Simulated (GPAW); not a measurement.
Crystal: TiSi.

```
Ti Si
1.0
     1.81618   -2.11762    0.00000
     1.81618    2.11762    0.00000
     0.00000    0.00000    3.80393
Ti Si
1 1
Direct
  0.50000 0.50000 0.00000
  0.00000 0.00000 0.50000
```

The cell comes from a database or a generator and needn't be the stable form of this composition.

* Program: GPAW 26.7.0
* Task: relaxation of cell and atoms
* Functional: PBEsol
* Dispersion: D3(BJ)
* Potentials or basis: PAW data sets generated in the run's folder for this functional
* Cutoff: 600 eV
* Basis: pw
* k mesh: 8 × 8 × 6
* Occupations: fermi-dirac, width 0.05 eV
* Spin: no spin polarisation

At the start: pressure -9.8 GPa; volume 14.63 Å³/atom.

Question: How do energy, volume and symmetry change on relaxing?

Answer: Over 8 steps the energy falls by 38.5 meV/atom and the volume is 13.51 Å³/atom (-7.7 %); space group Cmmm (No. 65, to 0.05 Å).

The path:
```csv
step,energy change (eV),largest force (eV/Å),pressure (GPa),volume (Å³)
1,0.0000,0.0000,-9.82,29.26
2,-0.0288,0.0000,-7.48,28.70
3,-0.0633,0.0000,0.94,27.05
4,-0.0654,0.0000,0.37,27.13
5,-0.0733,0.0000,-0.95,27.27
6,-0.0765,0.0000,-0.80,27.18
7,-0.0770,0.0000,-0.23,27.04
8,-0.0770,0.0000,-0.05,27.02
```

Final structure:
```
Ti Si
1.0
     1.79475   -1.98723    0.00000
     1.79475    1.98723    0.00000
     0.00000    0.00000    3.78746
Ti Si
1 1
Direct
  0.50000 0.50000 0.00000
  0.00000 0.00000 0.50000
```

Caveat: the real-space grid changes only in steps as the cell moves; pairwise dispersion overbinds metals, which lowers pressure and volume.

Run time: the PBEsol+D3(BJ) cell relaxation behind this (2 atoms in its input) needed 2.1 min on one thread of Arm Neoverse V2. The host was shared with other jobs, which can slow a run.
